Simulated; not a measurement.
# TiS2: density of states with PBEsol+D4+U

Crystal: TiS2.

```xyz
3
Lattice="3.4120 0.0000 0.0000 -1.7060 2.9549 0.0000 0.0000 0.0000 5.6950" Properties=species:S:1:pos:R:3 pbc="T T T"
Ti    0.0000    0.0000    0.0000
S     1.7060    0.9850    4.2713
S     0.0000    1.9699    1.4238
```

```
Program             : unnamed code
Task                : density of states
Functional          : PBEsol
Dispersion          : D4
Potentials or basis : NC or PseudoDojo by element
Cutoff              : 1143 eV
Density cutoff      : 4572 eV
k mesh              : 9 × 9 × 5
Occupations         : fermi-dirac, width 0.1 eV
Spin                : no spin polarisation
Hubbard terms       : Ti d U = 4.5 eV
Driver              : chain
Hubbard projectors  : all-electron-ortho-atomic
Double counting     : amf
```

- Pressure: -3.7 GPa
- Largest force: 0.323 eV/Å

Forces on the atoms (eV/Å):
```
Ti   0.000  0.000  0.000
S    0.000  0.000  0.323
S    0.000  0.000 -0.323
```

Stress tensor (GPa, compression positive):
```
-3.76  0.00  0.00
 0.00 -3.76  0.00
 0.00  0.00 -3.68
```

Levels at points of the mesh, in eV from the Fermi level:
| k point | band 9 | band 10 | band 11 | band 12 | band 13 | band 14 | band 15 | band 16 |
| --- | --- | --- | --- | --- | --- | --- | --- | --- |
| (0.00, 0.00, 0.00) | -3.20 | -0.17 | -0.08 | -0.08 | 0.64 | 0.64 | 1.19 | 3.10 |

States per cell in windows of 0.5 eV (zero at the Fermi level; states under -8 eV left out):
| from (eV) | total |
| --- | --- |
| -8.0 | 0.00 |
| -7.5 | 0.00 |
| -7.0 | 0.00 |
| -6.5 | 0.00 |
| -6.0 | 0.00 |
| -5.5 | 0.43 |
| -5.0 | 1.45 |
| -4.5 | 1.30 |
| -4.0 | 0.96 |
| -3.5 | 2.41 |
| -3.0 | 1.57 |
| -2.5 | 1.11 |
| -2.0 | 1.32 |
| -1.5 | 0.90 |
| -1.0 | 0.41 |
| -0.5 | 0.14 |
| 0.0 | 0.19 |
| 0.5 | 1.19 |
| 1.0 | 0.95 |
| 1.5 | 2.23 |
| 2.0 | 1.57 |
| 2.5 | 1.91 |
| 3.0 | 1.64 |
| 3.5 | 0.32 |
| 4.0 | 0.00 |
| 4.5 | 0.00 |
| 5.0 | 0.00 |
| 5.5 | 0.13 |
| 6.0 | 0.30 |
| 6.5 | 0.83 |
| 7.0 | 0.99 |
| 7.5 | 0.95 |

Eigenvalues of the final occupation matrices:
| site | spin | trace | eigenvalues |
| --- | --- | --- | --- |
| site 1 | 1 | 1.34 | 0.15 0.17 0.17 0.43 0.43 |

It took 12 s on 2 threads of Arm Neoverse V2, on a shared host, peak memory 1 GiB.
